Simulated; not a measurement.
## Zone-centre phonons of HfH2: input and output

Level of theory: DFT PBEsol, scalar-relativistic, plane waves, PAW.

Launched with:
```bash
dft run input.yaml --threads 1 --pin off --max-ram 3072MiB --backend cpu --events-out ev --progress --plain --runs-dir out
```

Input (bare energies are in eV):
```yaml
crystal:
  lattice:
    - [-1.7279355577, 1.7279355577, 2.1325904506]
    - [1.7279355577, -1.7279355577, 2.1325904506]
    - [1.7279355577, 1.7279355577, -2.1325904506]
  atoms:
    - { symbol: Hf, position: [0.0, 0.0, 0.0] }
    - { symbol: H, position: [0.75, 0.25, 0.5] }
    - { symbol: H, position: [0.25, 0.75, 0.5] }
basis:
  ecutwfc: 420
kpoints:
  mp_grid: { grid: [16, 16, 16] }
hamiltonian:
  xc: pbesol
scf:
  occupations: { method: fermi_dirac, width: 0.15 }
output:
  eigenvalues: true
phonons:
  method: dfpt
  eigenvectors: true
```

The end of the output:
```
--- Phonons (Γ-DFPT): 4 representative perturbations + reference, on 621 of 4096 k-points (Σ response iterations 12) ---
  k mesh reduced under 4 symmetry operations, with k and −k counted as one. Each operation leaves every solved displacement unchanged or reverses it
  ASR residual: 7.464e-4 → 0.000e0 eV/Å²; symmetrization residual: 1.376e-7 eV/Å²
  ASR residual per site (eV/Å²): 7.46e-4 3.60e-6 3.60e-6
  Γ frequencies (cm⁻¹): 0.00 0.00 0.00 1080.66 1080.66 1147.13 1254.09 1254.09 1364.13
  non-analytic LO–TO correction: not included (Born effective charges unavailable; polar crystals: no LO–TO splitting at Γ)
```

Time: 64 s on 1 thread of Intel(R) Xeon(R) 6975P-C (Granite Rapids), on a shared host, peak memory 1.2 GiB.

In a metal, frequencies and elastic constants depend on the k mesh and the smearing, soft modes and shear constants most. Spin–orbit coupling is left out, which can shift energies with elements as heavy as these.